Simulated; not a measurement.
NbTe2:

```
Te Nb
1.0
     3.72046    0.00000    0.00000
    -1.86023    3.22202    0.00000
     0.00000    0.00000    7.14827
Te Nb
2 1
Direct
  0.33333 0.66667 0.25437
  0.66667 0.33333 0.74563
  0.00000 0.00000 0.00000
```

Measurements of this composition are mostly on another form, of space group No. 12.

```yaml
Program: an electronic-structure code
Task: single point
Functional: PBEsol
Potentials_or_basis: built-in PAW
Cutoff: "420 eV (not typed: the program's choice for these potentials)"
k_mesh: 8 × 8 × 4
Occupations: fermi-dirac, width 0.05 eV
Spin: no spin polarisation
```

On this cell: pressure -3.5 GPa; largest force 0.131 eV/Å; band gap on the k mesh none (metal or under the smearing width).

The same run follows on a disturbed copy (atoms moved at random, drawn with an rms of 0.05 Å):

```
Te Nb
1.0
     3.72046    0.00000    0.00000
    -1.86023    3.22202    0.00000
     0.00000    0.00000    7.14827
Te Nb
2 1
Cartesian
  -0.0150 2.1802 1.7953
  1.8760 1.1064 5.2983
  0.0185 0.0105 -0.0004
```

What does the disturbed cell give?

The energy (extrapolated to zero smearing) moves by +3.6 meV/atom; pressure -3.6 GPa; largest force 0.459 eV/Å; band gap on the k mesh none (metal or under the smearing width).

Forces in eV/Å, atoms in the order of the input:
```
Te   0.147 -0.076  0.043
Te  -0.021 -0.062  0.376
Nb  -0.126  0.138 -0.419
```

Stress tensor (GPa, compression positive):
```
-4.03 -0.21  0.54
-0.21 -4.09 -0.04
 0.54 -0.04 -2.80
```

Caveats: the PAW data sets come from PBE, with cores solved anew for the run's functional, which leaves a small shift of forces and pressure; this functional lacks dispersion, which binds the layers, so the pressure and a relaxed spacing across them are unreliable (some runs).

Of two timed runs behind this (PBEsol single point; inputs of 3 atoms), the shorter needed 3.3 s of wall time and the longer 14 s, on one thread of Intel Xeon at 2.3 GHz. Launch command: `dft run input.yaml --threads 1 --pin off --max-ram 3584MiB --backend cpu --events-out ev --progress --plain --runs-dir out`. The hosts were shared with other jobs. The program was a development build.
